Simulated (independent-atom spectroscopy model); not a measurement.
Model calculation of the refractive index n = 1 − δ + i β from Henke atomic scattering factors, independent atoms; the tables cover 30 eV to 30 keV.

The intended calculation: SrSc₂O₄, density 4.568 g/cm³, photon energy 2293.2 eV.

**Question.** This was typed. What does the program do?

```yaml
formula: SrSc2O4
density: -4.568   # g/cm3
photon_energy: 2293.2   # eV
```

**Answer.** It refuses the input: density must be positive. The density has a minus sign. The sound input gives δ = 1.564e-04 and β = 2.919e-05.
